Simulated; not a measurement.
The system is As2Ru (Anduoite).

```
Ru As
1.0
     5.42790    0.00000    0.00000
     0.00000    6.18340    0.00000
     0.00000    0.00000    2.96850
Ru As
2 4
Direct
  0.50000 0.50000 0.50000
  0.00000 0.00000 0.00000
  0.33000 0.86660 0.50000
  0.67000 0.13340 0.50000
  0.83000 0.63340 0.00000
  0.17000 0.36660 0.00000
```

Base run:

| Quantity | Value |
| --- | --- |
| Program | unnamed code |
| Functional | PBE0 |
| Potentials or basis | built-in PAW |
| Cutoff | 420 eV |
| Density cutoff | 1680 eV |
| k mesh | 4 × 4 × 6 |
| Occupations | fermi-dirac, width 0.05 eV |
| Spin | no spin polarisation |

Its results: band gap on the k mesh 1.86 eV, indirect (least direct gap 2.63 eV); largest force 0.087 eV/Å.

Question: After a change of settings the same cell gave: band gap on the k mesh 1.21 eV, indirect (least direct gap 1.92 eV); largest force 0.082 eV/Å. Which change was it?
A. functional from PBE0 to r2SCAN; cutoff from 420 eV to 500 eV; density cutoff from 1680 eV to 2000 eV; k mesh from 4 × 4 × 6 to 5 × 5 × 9
B. functional from PBE0 to HSE06
C. functional from PBE0 to LDA; k mesh from 4 × 4 × 6 to 5 × 5 × 9

Answer: B.

Caveats: the k mesh misses the band edges, so the gap on the mesh is wider than the one along the path; the PAW data sets come from PBE, with cores solved anew for the run's functional, which leaves a small shift of forces and pressure.

Not every run made on this cell is shown here.

Time and hardware: 4 timed runs behind this (inputs of 6 atoms) took 25 s to 3.5 min of wall time each, on 2 threads of AMD EPYC 7R13 (Zen 3) or Intel Xeon Platinum 8259CL (Skylake/Cascade Lake), plus one NVIDIA H100 GPU for 2 of the runs. Among them: LDA band structure, 25 s on 2 threads; PBE0 band structure, 3.5 min on one NVIDIA H100 GPU, with 2 threads. Each time covers all that its run computed. The hosts were shared with other jobs. The program was a development build.
